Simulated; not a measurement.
## Calculated ¹²⁷I NMR of the central transition for AlH6IO4

Cell: a Materials Project structure (computed, not necessarily an observed phase), atoms as given.

```cif
data_AlH6IO4
_symmetry_space_group_name_H-M 'C2/c'
_symmetry_Int_Tables_number 15
_cell_length_a 9.6145
_cell_length_b 14.0548
_cell_length_c 5.2701
_cell_angle_alpha 90.000
_cell_angle_beta 123.241
_cell_angle_gamma 90.000
loop_
_atom_site_label
_atom_site_type_symbol
_atom_site_symmetry_multiplicity
_atom_site_Wyckoff_symbol
_atom_site_fract_x
_atom_site_fract_y
_atom_site_fract_z
Al Al 4 e 0.5000 0.5469 0.7500
H3 H 8 f 0.2259 0.9285 0.8181
H7 H 8 f 0.7568 0.1389 0.7216
H11 H 8 f 0.4061 0.7115 0.8515
I I 4 e 0.5000 0.8419 0.2500
O17 O 8 f 0.1260 0.9641 0.6713
O21 O 8 f 0.3571 0.6546 0.7208
```

One atom of each set is listed; the run and its k-mesh use a cell of 24 atoms with edges of 8.51, 8.51, 5.27 Å.

Method: Kohn–Sham DFT, PBE, plane waves and PAW, scalar-relativistic, 420 eV cutoff, Γ-centred 3×3×4 k-points, Fermi–Dirac smearing 0.02 eV.

¹²⁷I has I = 5/2 and Q = -688.2 mb (Pyykkö 2018); at 11.7 T its Larmor frequency is ν₀ = 100.4 MHz (from the bare nuclear moment; shielding lowers the observed one by a per cent or two). Only the quadrupole interaction is simulated: positions count from each site's isotropic chemical shift, and shift anisotropy, dipolar and J coupling are left out.

Simulated pattern of one I site (static powder, Gaussian broadening 400 kHz):

(offset (kHz), height): (-5817.9, 0), (-5428.4, 12), (-5038.9, 31), (-4649.4, 34), (-4259.9, 35), (-3870.4, 37), (-3480.9, 39), (-3091.5, 42), (-2702.0, 45), (-2312.5, 49), (-1923.0, 53), (-1533.5, 60), (-1144.0, 70), (-754.5, 90), (-365.0, 97), (24.5, 92), (414.0, 100), (803.5, 70), (1192.9, 40), (1582.4, 34), (1971.9, 31), (2361.4, 27), (2750.9, 11), (3140.4, 0)

Task: Which |C_Q| and η does the pattern imply?

Result: The pattern spans 8059 kHz before broadening and its centre of gravity is at -1084 kHz, which fixes P_Q; the places of the horns and steps fix η. That gives P_Q = 135 MHz, |C_Q| = 122 MHz and η = 0.81. The sign of C_Q can't be read from the pattern.

With ν_Q/ν₀ up to 0.18, terms beyond second order are no longer negligible.

The largest force is 0.3 eV/Å, so the atoms aren't at the calculated equilibrium and relaxing them would move these values. Without spin–orbit coupling the gradients at and beside I can be off by some per cent, at some sites by more.

The run behind this (24 atoms in its input) needed 62 s on one thread of Intel Xeon at 2.5 GHz (Skylake/Cascade Lake). Launch command: `dft run input.yaml --threads 1 --pin off --max-ram 3072MiB --backend cpu --events-out ev --progress --plain --runs-dir out`. The host was shared, and the program was a development build.
